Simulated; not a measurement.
# Charge transition levels of the Ag on the Li site in Li$_{2}$Se, term by term

Computed with DFT PBE, scalar-relativistic, plane waves, PAW. (420 eV cutoff, 2×2×2 k-mesh, shifted by half a step, Gaussian smearing of 0.01 eV, collinear spin in charge +1, -1 alone)

Host crystal, relaxed:

```
Li Se
1.0
     0.00000    3.00306    3.00306
     3.00306    0.00000    3.00306
     3.00306    3.00306    0.00000
Li Se
2 1
Direct
  0.75000 0.75000 0.75000
  0.25000 0.25000 0.25000
  0.00000 0.00000 0.00000
```

The Ag on the Li site was set at (0.750, 0.750, 0.750) of the host cell, in a supercell of 48 sites (867 Å³), relaxed at fixed cell in each charge q. The host's Kohn–Sham gap is 2.98 eV and its static dielectric constant 8.2 (mean). For each charge: the supercell's free energy over the neutral one with q electrons exchanged at the valence band top, F(q) − F(0) + qE_v; the image-charge term; and the term that aligns the potential far from the defect with the host's.

```
 q F(q) − F(0) + qE_v (eV) image charge (eV) alignment (eV)
+1                   -0.225              0.266           0.290
 0                    0.000              0.000           0.000
-1                    3.640              0.266          -0.386
```

Q: Add the terms and find the levels between neighbouring charges, ε(q/q′) = [A(q′) − A(q)]/(q − q′), with and without the two corrections.

A: A(q): 0.331 eV for +1, 0.000 eV for 0, 3.520 eV for -1.
| level | corrected (eV over E_v) | uncorrected (eV) |
| --- | --- | --- |
| (+1/0) | -0.33 | 0.22 |
| (0/-1) | 3.52 | 3.64 |

As a check, a point charge in a simple cubic cell of this volume has q²αe²/(2εL) = 0.261 q² eV (e² = 14.40 eV Å, α = 2.837, L = 9.53 Å); the shape of the real cell can change it somewhat. The term grows as q², so it pushes donor levels down and acceptor levels up. The program doubts the alignment for q = -1, so levels beside it are uncertain by about that term.

Q: Which of these charges is lowest with the Fermi level at the valence band top, at mid-gap and at the conduction band bottom?

A: The line A(q) + qE_F that lies lowest gives the charge: 0 at E_F = 0.00 eV, 0 at E_F = 1.49 eV, 0 at E_F = 2.98 eV. (+1/0) and (0/-1) fall outside this Kohn–Sham gap, so the change of charge isn't reached within it; the real gap is usually wider and may hold a localised level, while a level that comes from a carrier in the host's bands only marks the band edge and moves with it. In charge +1, -1 the cell has partly filled levels, from a carrier spread over the host's bands, a defect level that the small cell broadens into a band, or a degenerate defect level that the symmetric start can't split, so the levels beside it are doubtful. In charge +1 the extra carrier may sit in the host's bands, sampled away from their edge; a term of -0.33 eV would put the level beside it at that edge (it also undoes corrections that don't apply to a spread carrier) and isn't included above. In charge -1 the extra carrier may sit in the host's bands, sampled away from their edge; a term of -0.54 eV would put the level beside it at that edge (it also undoes corrections that don't apply to a spread carrier) and isn't included above. Charges beyond those computed could lie lower near the band edges.

Q: The neutral defect forms at 1.81 eV with atoms taken from and returned to the elements. What are the formation energies at those three Fermi levels, and what share of sites would hold the defect at 1200 K with E_F at mid-gap, if the host still stood at that temperature?

A: E_f = E_f(0) + A(q) + qE_F = 1.81, 1.81, 1.81 eV. In the dilute limit the share is exp(−E_f/k_BT) = exp(−1.812/0.1034) = 2.5×10⁻⁸, leaving out degeneracy and vibrational entropy. Both elements stand at their elemental potentials, a limit that the host or competing compounds often put out of reach. The small cell and the narrow Kohn–Sham gap leave errors of tenths of an eV or more, which change the share by orders of magnitude.

Cost: 7 of the runs behind this took 3.3 s to 4.1 min of wall time each (median 11 s), on 1 to 4 threads of Arm Neoverse V1 (where recorded). For example: PBE single point, 11 s on 4 threads; PBE relaxation (3 runs), 1.8 to 4.1 min each on 4 threads. Launch command of the longest: `dft run input.yaml --threads 4 --pin off --max-ram 6144MiB --backend cpu --events-out ev --progress --plain --runs-dir out`. This isn't a like-for-like benchmark. Some machines were shared with other jobs. The program was a development build.
